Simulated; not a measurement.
**Where the states of ScPd$_{3}$ lie**

```yaml
crystal:
  lattice:
    - [3.96900, 0.00000, 0.00000]
    - [0.00000, 3.96900, 0.00000]
    - [0.00000, 0.00000, 3.96900]
  atoms:
    - { symbol: Sc, position: [0.00000, 0.00000, 0.00000] }
    - { symbol: Pd, position: [0.00000, 0.50000, 0.50000] }
    - { symbol: Pd, position: [0.50000, 0.00000, 0.50000] }
    - { symbol: Pd, position: [0.50000, 0.50000, 0.00000] }
```

The cell comes from COD entry 1523568, which wasn't checked; take it as a given geometry.

Spin polarisation is left out, and whether a magnetic state lies lower isn't shown here.

Computed with DFT, PBEsol, all-electron LAPW, scalar-relativistic.

The runs use a Γ-centred 8×8×8 k mesh, Fermi–Dirac smearing of 0.05 eV, basis error target 1 meV/atom, no spin polarisation.

Q: Which of the resolved shells contributes most within 0.3 eV of the Fermi level?

A: Pd 4d, with 63 % of all states there; Sc 3d follows with 17 %.

Q: Where is the centre of the filled Pd 4d states between -14 eV and the top of the filled states?

A: -2.56 eV from the Fermi level.

Q: Tabulate the density of states.

A: States per eV and cell, averaged over 0.6 eV, from -7.0 to 6.6 eV, with energies (bin centres) from the Fermi level; empty bins are left out. The partial columns, the largest 5 alone, are projections on Löwdin-orthogonalised atomic shells (those that the program's projection atoms carry: the occupied ones and, for some elements, an empty d or f shell; other empty shells have no column), summed over atoms of an element. Weights on diffuse s and p shells depend on that basis and aren't pure angular character.
```csv
E (eV),total,Pd 4d,Sc 3d,Sc 4s,Pd 4s,Pd 4p
-6.8,0.02,0.00,0.00,0.02,0.00,0.00
-6.2,0.23,0.01,0.00,0.20,0.01,0.00
-5.6,0.44,0.05,0.01,0.33,0.01,0.00
-5.0,1.13,0.46,0.06,0.44,0.02,0.00
-4.4,6.82,5.52,0.55,0.43,0.03,0.01
-3.8,8.57,7.64,0.51,0.22,0.02,0.01
-3.2,6.25,5.82,0.26,0.02,0.00,0.01
-2.6,7.20,6.53,0.27,0.14,0.00,0.01
-2.0,8.77,7.78,0.56,0.07,0.00,0.00
-1.4,8.10,7.21,0.51,0.04,0.00,0.01
-0.8,3.68,3.11,0.22,0.15,0.00,0.00
-0.2,4.19,2.95,0.55,0.38,0.00,0.01
0.4,0.91,0.22,0.31,0.13,0.00,0.00
1.0,0.21,0.02,0.08,0.01,0.00,0.00
1.6,0.82,0.12,0.26,0.00,0.00,0.00
2.2,8.97,1.46,5.71,0.06,0.01,0.01
2.8,3.06,0.38,2.38,0.04,0.00,0.00
3.4,2.76,0.21,1.97,0.08,0.00,0.00
4.0,1.39,0.12,0.85,0.01,0.00,0.00
4.6,0.79,0.05,0.29,0.04,0.00,0.00
5.2,2.03,0.08,0.52,0.12,0.00,0.00
5.8,1.35,0.03,0.23,0.03,0.00,0.00
6.4,1.11,0.02,0.13,0.01,0.00,0.00
```

Run time: the run behind this (4 atoms in its input) took 44 s of wall time on one thread of Intel Xeon 6975P-C (Granite Rapids), with a peak memory of 0.59 GiB. The command was `dft run input.yaml --threads 1 --pin off --max-ram 4096MiB --backend cpu --events-out ev --progress --plain --runs-dir out`. The host was shared, and the program was a development build.
